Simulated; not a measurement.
A run of the program is set up as follows.

The input input.yaml:

```yaml
crystal:
  lattice:
    - [1.9998985427, 1.154641962, 3.1223286876]
    - [-1.9998985427, 1.154641962, 3.1223286876]
    - [0.0, -2.309283924, 3.1223286876]
  atoms:
    - { symbol: Bi, position: [0.007272, 0.007272, 0.007272] }
    - { symbol: O, position: [0.267728, 0.267728, 0.267728] }
hamiltonian:
  xc: pbe
  pseudopotentials: { kind: paw_fr }
magnetization:
  noncollinear: true
  spin_orbit: true
kpoints:
  mp_grid: { grid: [8, 8, 8] }
  band_path:
    path:
      - [[0.0, 0.0, 0.0], [0.5, 0.0, 0.0], [0.5, 0.2578354534, -0.2578354534]]
      - [[0.7421645466, 0.5, 0.2578354534], [0.5, 0.5, 0.5], [0.0, 0.0, 0.0], [0.3789177267, 0.0, -0.3789177267]]
      - [[0.6210822733, 0.3789177267, 0.0], [0.5, 0.5, 0.0], [0.6210822733, 0.6210822733, 0.2578354534], [0.5, 0.5, 0.5]]
      - [[0.5, 0.0, 0.0], [0.7421645466, 0.3789177267, 0.3789177267]]
    npoints: 14
scf:
  occupations: { method: fermi_dirac, width: 0.05 }
  n_extra_bands: 6
output:
  forces: true
  stress: true
  eigenvalues: true
  fatbands: false
```

Potentials or basis: built-in PAW.

Run with:

```console
$ dft run input.yaml --threads 2 --pin off --max-ram 5632MiB --backend cpu --events-out ev --progress --plain --runs-dir out
```

Question: Predict the pressure.

Answer: 2.6 GPa.

Question: Estimate the band gap on the k mesh.

Answer: None (metal or under the smearing width).

Forces on the atoms (eV/Å):
```
Bi   0.000  0.000 -0.043
O    0.000  0.000  0.043
```

Time and hardware: a run of the PBE band structure with spin-orbit coupling behind this (2 atoms in its input) took 21 s on 2 threads of Arm Neoverse V1, with a peak memory of 0.48 GiB. The host was shared with other jobs. The program was a development build.
